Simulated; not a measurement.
**SrCd: response to strain**

Aim: deform SrCd (xy engineering shear strain of -4 %) and compute stress, forces and field gradients with LAPW, PAW and all-electron datasets made for the crystal.

Program: an electronic-structure code. Level of theory: DFT r²SCAN, scalar-relativistic. These are calculated values, not measurements.

## (1) The starting structure

It takes space group Pm-3m (No. 221, cubic). The conventional cell has a = 4.036 Å, b = 4.036 Å, c = 4.036 Å, α = 90.00°, β = 90.00°, γ = 90.00°. Around Sr (site symmetry m-3m) lie 8 Cd at 3.49 Å. Cd (site symmetry m-3m) is surrounded by 8 Sr at 3.49 Å.

Coordinates:

```cif
data_structure
_symmetry_space_group_name_H-M 'Pm-3m'
_symmetry_Int_Tables_number 221
_cell_length_a 4.0356
_cell_length_b 4.0356
_cell_length_c 4.0356
_cell_angle_alpha 90.000
_cell_angle_beta 90.000
_cell_angle_gamma 90.000
_cell_volume 65.73
loop_
_atom_site_label
_atom_site_type_symbol
_atom_site_symmetry_multiplicity
_atom_site_Wyckoff_symbol
_atom_site_fract_x
_atom_site_fract_y
_atom_site_fract_z
_atom_site_occupancy
Sr1 Sr 1 b 0.50000 0.50000 0.50000 1
Cd1 Cd 1 a 0.00000 0.00000 0.00000 1
```

The file gives the conventional cell by its symmetry; the runs use the cell typed in the input.

Atoms are numbered in the order of the input: Sr1, Cd2.

## (2) The deformed structure

Space group Pm-3m before, Cmmm after.

## (3) LAPW, all electrons

The input, input.yaml:

```yaml
crystal:
  lattice:
    - [4.03562997, -0.0807125994, 0.0]
    - [-0.0807125994, 4.03562997, 0.0]
    - [0.0, 0.0, 4.03562997]
  atoms:
    - { symbol: Sr, position: [0.5, 0.5, 0.5] }
    - { symbol: Cd, position: [0.0, 0.0, 0.0] }
kpoints:
  mp_grid: { grid: [9, 9, 9] }
scf:
  occupations: { method: fermi_dirac, width: 0.05 }
hamiltonian:
  xc: r2scan
  pseudopotentials: { kind: all_electron, lapw: { basis_error: 0.0005 } }
output:
  forces: true
  stress: true
  eigenvalues: true
```

The run is started by

```
$ dft run input.yaml --threads 1 --pin off --max-ram 2048MiB --backend cpu --events-out ev --progress --plain --runs-dir out
```

Output (excerpt; [...] marks lines left out):

```text
LAPW: plane waves up to 6.277 Å⁻¹, error target 5.0e-4 eV per atom; small_component_spin mean_spin; Sr in spheres of 1.639 Å, 26 of its electrons in bands, Dirac shells []; Cd in spheres of 1.809 Å, 20 of its electrons in bands, Dirac shells []
[...]
Pseudopotentials: kind: all_electron
Pseudopotential: Sr, LAPW, valence charge 26, Koelling and Harmon's equation, gaussian nucleus
Pseudopotential: Cd, LAPW, valence charge 20, Koelling and Harmon's equation, gaussian nucleus
Functional definition: r2SCAN
[...]
Crystal: 2 atoms, lattice volume = 65.699 Å³
Basis set: ecut = 150.11191837401714 eV, 257 PW (Γ), exchange–correlation at level 3
Bands: 28, of which v1, the nominal top of the filled ones, is band 23 counted from 1 (22 counted from 0)
Symmetry: 8 space group operations
Space group: Cmmm (ITA 65), of the structure as read, at distance tolerance 4.0e-5 Å
k-points: 125 of 729
[...]
SCF iter   1: F=—  HF=-238791.055720 eV  |F-HF|=—  |Δ(HF+E_count)|=         —  Δρ=5.25e-3  dr2=1.70e-2  dr2_τ=7.90e-2  ethr=3.71e-5  ⟨swp⟩=3.3  Hψ=22969  notcnv=0
[...]
the basis was enlarged: its passes take 1.3 MiB over the memory plan, 1 of 1 planned eigensolver slots
[...]
SCF iter  10: F=-238791.126759 eV  HF=-238791.126759 eV  |F-HF|=1.85e-8  |Δ(HF+E_count)|=   1.31e-7  Δρ=3.87e-6  dr2=9.51e-9  dr2_τ=2.13e-9  ethr=2.61e-10  ⟨swp⟩=3.0  Hψ=11250  notcnv=0
[...]
SCF converged after 10 iterations
Free energy (F): -238791.126759 eV
[...]
E sigma→0 (E₀):  -238791.121961 eV
Entropy (-TS):   -0.009595 eV (-4.798 meV/atom)
Fermi energy:    10.072886 eV
[...]
--- Forces (eV/Å), atoms counted from 1 ---
  atom   1  Sr     0.00000000     0.00000000     0.00000000
  atom   2  Cd     0.00000000     0.00000000     0.00000000
[...]
--- Stress (GPa, compression-positive) ---
        0.113312       0.871314       0.000000
        0.871314       0.113312       0.000000
        0.000000       0.000000       0.158343
  P = ⅓ Tr σ = 0.1283 GPa (1.283 kbar)
--- Band table (eV; the first three rows and the last of 125) ---
[...]
```

Wall time 40 s (1 thread of Intel Xeon Platinum 8488C (Sapphire Rapids), shared host).

Read from it: pressure 0.13 GPa; no gap.

## (4) PAW on the default files

input.yaml: that of step 3 with these lines changed.

```diff
@@ -14,3 +14,3 @@
   xc: r2scan
-  pseudopotentials: { kind: all_electron, lapw: { basis_error: 0.0005 } }
+  pseudopotentials: { kind: paw }
 output:
@@ -19 +19,6 @@
   eigenvalues: true
+  efg: { contact_densities: true }
+  write_density: true
+  write_potential: true
+  elf: true
+  volumetric_format: npy
```

The run is started by

```
$ dft run input.yaml --threads 1 --pin off --max-ram 2048MiB --backend cpu --events-out ev --progress --plain --runs-dir out
```

Output (excerpt; [...] marks lines left out):

```text
Sr, Cd: output.efg is read without spin–orbit coupling, which moves field gradients at and beside such atoms by some per cent and up to a factor of two; PAW files take it under magnetization.noncollinear and magnetization.spin_orbit
[...]
Pseudopotentials: kind: paw
Pseudopotential: Sr, paw, valence charge 10, recommended cutoff 500 eV (meta_gga)
Pseudopotential: Cd, paw, valence charge 20, recommended cutoff 500 eV (meta_gga)
Functional definition: r2SCAN
[...]
Crystal: 2 atoms, lattice volume = 65.699 Å³
Basis set: ecut = 500 eV, 1683 PW (Γ), exchange–correlation on 120×120×120 points (64 copies of the dense FFT grid, shifted against one another)
Bands: 19, of which v1, the nominal top of the filled ones, is band 15 counted from 1 (14 counted from 0)
Symmetry: 8 space group operations
Space group: Cmmm (ITA 65), of the structure as read, at distance tolerance 4.0e-5 Å
[...]
  atom   1  Sr     0.00000000     0.00000000     0.00000000
  atom   2  Cd    -0.00000000     0.00000000     0.00000000
[...]
--- Stress (GPa, compression-positive) ---
        0.110009       0.871573       0.000000
        0.871573       0.110009       0.000000
        0.000000       0.000000       0.154925
  P = ⅓ Tr σ = 0.1250 GPa (1.250 kbar)
--- PAW observables at the nuclei: V_zz in 10²¹ V/m², potentials from the cell's mean, atoms counted from 1 ---
  atom   1  Sr V_zz =    +0.122537   η = 0.8985   by run symmetry: allowed
            electrostatic potential = -5508.063096 V   contact ρ = 400768.330741 e/Å³
  atom   2  Cd V_zz =    +1.383598   η = 0.8888   by run symmetry: allowed
            electrostatic potential = -7704.860761 V   contact ρ = 1035302.169976 e/Å³
--- Band table (eV; the first three rows and the last of 125) ---
  k-point 0: bands = ["-96.6688", "-56.8007", "-56.7892", "-56.7782", "-28.2599", "-9.5896", "-9.5840", "-9.5765", "-0.1055", "-0.1035", "0.0261", "0.0488", "0.0700", "2.9161", "10.5589", "10.5698", "13.0548", "13.0597", "13.0771"]
[...]
```

Run time: 20 s. Hardware: 1 thread of Intel Xeon Platinum 8488C (Sapphire Rapids), shared host.

This run gives: pressure 0.12 GPa; no gap; Vzz Sr1 0.12 (η = 0.90), Cd2 1.38 (η = 0.89) (10²¹ V/m²).

The fields are shown in the conventional cell of this run's space group, carried over from its grid by interpolation.

Density in a lattice plane of the grid's cell (edges 5.59 and 4.04 Å, at 0.000 of the third edge), which holds Sr and Cd.

Ten even steps from '0' (0.04 e/Å³) to '9' (26.50 e/Å³):
```
652000000000000000000025
221000000000000000000012
000000000000000000000000
000000000000000000000000
000000000000000000000000
000000000000000000000000
000000000000000000000000
000000000000000000000000
000000000000000000000000
000000000000000000000000
000000000000000000000000
221000000000000000000012
652000000000000000000025
974100000000000000000147
```
Columns run along the first of these edges and rows up along the second, over one cell in 24 and 14 even steps from the bottom left corner. Atoms in the plane (fractional): Sr at (0.50, 0.50), Cd at (0.00, 0.00).

ELF in the same plane.

Ten even steps from ' ' (0.04) to '@' (0.92):
```
%%##++==::::::--::..          ..::--::::::==++##
++++==--::::::::                  ::::::::--==++
----::::::::::      ::--==--::      ::::::::::--
::::::::::::    ..++##%%%%%%##++..    ::::::::::
::::------..  ..++%%@@%%%%%%@@%%++..  ..------::
======--::    --%%@@%%++::++%%@@%%--    ::--====
======--::    ==%%@@##..  ..##@@%%==    ::--====
======--::    --%%@@%%++::++%%@@%%--    ::--====
::::------..  ..++%%@@%%%%%%@@%%++..  ..------::
::::::::::::    ..++##%%%%%%##++..    ::::::::::
----::::::::::      ::--==--::      ::::::::::--
++++==--::::::::                  ::::::::--==++
%%##++==::::::--::..          ..::--::::::==++##
@@%%**==::::::----::          ::----::::::==**%%
```
Columns run along the first of these edges and rows up along the second, over one cell in 24 and 14 even steps from the bottom left corner. Atoms in the plane (fractional): Sr at (0.50, 0.50), Cd at (0.00, 0.00).

Both are smooth fields of the valence electrons: close to the nuclei they are not physical.

## (5) All-electron PAW on datasets made for the crystal

input.yaml: that of step 4 with these lines changed.

```diff
@@ -14,3 +14,3 @@
   xc: r2scan
-  pseudopotentials: { kind: paw }
+  pseudopotentials: { kind: all_electron, datasets: crystal }
 output:
@@ -20,5 +20 @@
   efg: { contact_densities: true }
-  write_density: true
-  write_potential: true
-  elf: true
-  volumetric_format: npy
```

The run is started by

```
$ dft run input.yaml --threads 1 --pin off --max-ram 2048MiB --backend cpu --events-out ev --progress --plain --runs-dir out
```

Output (excerpt; [...] marks lines left out):

```text
[...]
band count auto-derived: 20 (N_el = 30.0; filled up to band 15; 19 by the electrons, moments and atoms)
Sr, Cd: output.efg is read without spin–orbit coupling, which moves field gradients at and beside such atoms by some per cent and up to a factor of two; PAW files take it under magnetization.noncollinear and magnetization.spin_orbit
[...]
Pseudopotentials: kind: all_electron
Pseudopotential: Sr, paw, valence charge 10, recommended cutoff 240 eV (normal), Koelling and Harmon's equation, gaussian nucleus
Pseudopotential: Cd, paw, valence charge 20, recommended cutoff 240 eV (normal), Koelling and Harmon's equation, gaussian nucleus
Functional definition: r2SCAN
[...]
Crystal: 2 atoms, lattice volume = 65.699 Å³
Basis set: ecut = 240 eV, 539 PW (Γ), exchange–correlation on 81×81×81 points (27 copies of the dense FFT grid, shifted against one another)
[...]
  atom   1  Sr     0.00000000     0.00000000     0.00000000
  atom   2  Cd    -0.00000000    -0.00000000     0.00000000
[...]
--- Stress (GPa, compression-positive) ---
        0.111627       0.871325       0.000000
        0.871325       0.111627       0.000000
        0.000000       0.000000       0.156698
  P = ⅓ Tr σ = 0.1267 GPa (1.267 kbar)
--- PAW observables at the nuclei: V_zz in 10²¹ V/m², potentials from the cell's mean, atoms counted from 1 ---
  atom   1  Sr V_zz =    +0.119457   η = 0.8872   by run symmetry: allowed
            electrostatic potential = -5508.646585 V   contact ρ = 400526.467700 e/Å³
  atom   2  Cd V_zz =    +1.396565   η = 0.8873   by run symmetry: allowed
            electrostatic potential = -7705.386946 V   contact ρ = 1034250.078533 e/Å³
--- Band table (eV; the first three rows and the last of 125) ---
  k-point 0: bands = ["-95.5647", "-55.6927", "-55.6822", "-55.6722", "-27.1412", "-8.4697", "-8.4641", "-8.4567", "1.0128", "1.0146", "1.1446", "1.1666", "1.1873", "4.0392", "11.6802", "11.6911", "14.1770", "14.1816"]
[...]
```

Run time: 56 s. Hardware: 1 thread of Intel Xeon Platinum 8488C (Sapphire Rapids), shared host.

Read from it: pressure 0.13 GPa; no gap; Vzz Sr1 0.12 (η = 0.89), Cd2 1.40 (η = 0.89) (10²¹ V/m²).

## (6) Side by side

Stress (GPa, compression positive):

```csv
method,xx,yy,zz,yz,xz,xy
LAPW,0.11,0.11,0.16,0.00,0.00,0.87
PAW,0.11,0.11,0.15,0.00,0.00,0.87
crystal datasets,0.11,0.11,0.16,0.00,0.00,0.87
```

| method | pressure (GPa) | Vzz Sr1 (10²¹ V/m²) | Vzz Cd2 (10²¹ V/m²) | SCF cycles, all passes | time |
| --- | --- | --- | --- | --- | --- |
| LAPW | 0.13 | – | – | 10 | 40 s |
| PAW | 0.12 | 0.12 | 1.38 | 7 | 20 s |
| crystal datasets | 0.13 | 0.12 | 1.40 | 11 | 56 s |

## (7) Outcome

```
                                 quantity                                           value
                                 pressure  LAPW 0.13, PAW 0.12, crystal datasets 0.13 GPa
largest shear or deviatoric stress (LAPW)                                        0.87 GPa
```

**Reading.** The largest part of the stress beyond the pressure is 0.87 GPa in size, in the xy component; the atoms are carried along and not relaxed. No run of the undeformed cell stands beside it, so the pressure holds what the given cell had before the change. PAW: stress within 0.01 GPa of LAPW. Crystal datasets: stress within 0.01 GPa of LAPW.
